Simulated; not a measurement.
**Energy landscape near a YAs structure**

Method: DFT PBE, scalar-relativistic, plane waves, PAW.

Settings: cutoff 420 eV, Γ-centred mesh 12×12×12 on the computed 2-atom cell, Gaussian smearing of 0.10 eV; no spin polarisation.

Reference cell:

```yaml
crystal:
  lattice:
    - [0.00000, 2.89300, 2.89300]
    - [2.89300, 0.00000, 2.89300]
    - [2.89300, 2.89300, 0.00000]
  atoms:
    - { symbol: Y, position: [0.00000, 0.00000, 0.00000] }
    - { symbol: As, position: [0.50000, 0.50000, 0.50000] }
```

Each variant moves atoms of this cell by the vectors given, if any (Å), and then applies a symmetric strain (tensor components, Cartesian axes). The reference cell isn't relaxed at this level. Energies are per atom at zero smearing, counted from the lowest variant. Pressure is positive in compression.

1. no strain; moves: As2 (-0.081, 0.106, -0.069)
2. strain (xx yy zz yz xz xy, %) -0.73 2.27 -0.73 0.71 0.94 -0.71; moves: Y1 (0.042, 0.000, 0.042); As2 (-0.042, 0.000, -0.042)
3. no strain; moves: As2 (-0.083, -0.019, 0.029)
4. strain (xx yy zz yz xz xy, %) -2.87 -2.87 -2.87 0.00 0.00 0.00

| result | ΔE (meV/atom) | P (GPa) | largest force (eV/Å) |
| --- | --- | --- | --- |
| A | 60.3 | 10.16 | 0.00 |
| B | 0.0 | 1.84 | 0.46 |
| C | 18.1 | 1.62 | 0.69 |
| D | 17.8 | 2.26 | 0.75 |

(1) Which variant gave which result?

Results:

(1) A is 4, B is 3, C is 2, D is 1.

Run times: 4 timed runs behind this (PBE single point; inputs of 2 atoms) needed 2.9 to 54 s of wall time each, on one thread (processor not recorded). Launch command: `dft run input.yaml --threads 1 --pin off --max-ram 1331MiB --backend cpu --events-out ev --progress --plain --runs-dir out`. The program was a development build.
